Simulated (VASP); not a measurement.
Wanted: the native input for a VASP 6.6.1 run.

* Task: single point
* Functional: LDA
* Potentials or basis: VASP PAW LDA potentials, release 64 (Sn_d, S)
* Cutoff: 520 eV
* k mesh: 8 × 8 × 8
* Occupations: gaussian, width 0.05 eV
* Spin: no spin polarisation
* Dipole correction: no
* Further INCAR settings: ALGO = Fast; EDIFF = 1e-06; NBANDS = 17

The structure of SnS lies in POSCAR:

```
SnS
1.0
    0.0000000000      3.0160000000      2.6680000000
    3.0160000000      0.0000000000      2.6680000000
    3.0160000000      3.0160000000      0.0000000000
Sn S
1 1
Direct
    0.5000000000      0.5000000000      0.5000000000
    0.0000000000      0.0000000000      0.0000000000
```

Measurements of this composition are mostly on another form, of space group No. 62.

The cell isn't the ideal one: strain +0.040 along x and y, -0.080 along z, atoms carried along.

These files were run (other wordings do the same):

INCAR

```
SYSTEM = SnS
PREC = Accurate
ENCUT = 520
EDIFF = 1E-6
ISMEAR = 0
SIGMA = 0.05
LREAL = .False.
LASPH = .True.
NELM = 80
ALGO = Fast
ISIF = 2
LWAVE = .False.
LCHARG = .True.
LELF = .True.
LVHAR = .True.
NBANDS = 17
```

KPOINTS

```
regular mesh
0
Gamma
  8 8 8
  0 0 0
```

Potentials or basis: VASP PAW LDA potentials, release 64 (Sn_d, S).

Launch:

```sh
$ cat potpaw_LDA.64/Sn_d/POTCAR potpaw_LDA.64/S/POTCAR > POTCAR
$ mpirun -np 1 vasp_std > vasp.out
```

It gave:

* Pressure: -0.7 GPa
* Band gap on the k mesh: 0.25 eV, direct

Caveat: spin-orbit coupling is left out, which moves the levels of the heavy elements.

Wall time 20 s on 1 thread of Intel(R) Xeon(R) 6975P-C (Granite Rapids), on a shared host, peak memory 0.18 GiB.
